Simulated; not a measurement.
The system is B5W2.

```
CELL_PARAMETERS angstrom
1.50550 0.86920 6.97667
-1.50550 0.86920 6.97667
0.00000 -1.73840 6.97667
ATOMIC_POSITIONS crystal
W 0.92500 0.92500 0.92500
W 0.07500 0.07500 0.07500
B 0.50000 0.50000 0.50000
B 0.66700 0.66700 0.66700
B 0.33300 0.33300 0.33300
B 0.81400 0.81400 0.81400
B 0.18600 0.18600 0.18600
```

Program: an electronic-structure code. Alike in all runs: task band structure; potentials or basis built-in PAW; no spin polarisation; cell as given; k mesh 10 × 10 × 10; smearing fermi-dirac 0.05 eV.

Problem. Order these runs on this cell by their pressure, lowest first.
A. level BLYP; cutoff (eV) 420
B. level r2SCAN; cutoff (eV) 500
C. level PBEsol; cutoff (eV) 420
D. level LDA; cutoff (eV) 420
E. level revPBE; cutoff (eV) 420

Solution. D (13.6 GPa), C (20.8 GPa), B (23.3 GPa), E (31.8 GPa), A (38.4 GPa).

Caveats: the PAW data sets come from PBE, with cores solved anew for the run's functional, which leaves a small shift of forces and pressure; the potentials were made for another functional, which shifts forces and pressure (some runs); the pressure on the cell as given is tens of GPa (some runs).

Not every run made on this cell is shown here.

Wall time of the runs with 7 atoms in the input: PBEsol band structure, 4.4 s; BLYP band structure, 4.7 s; LDA band structure, 5.1 s; revPBE band structure, 5.5 s; r2SCAN band structure, 9.1 s. They ran on 4 threads of Arm Neoverse V2. This isn't a like-for-like benchmark. The hosts were shared with other jobs. The program was a development build.
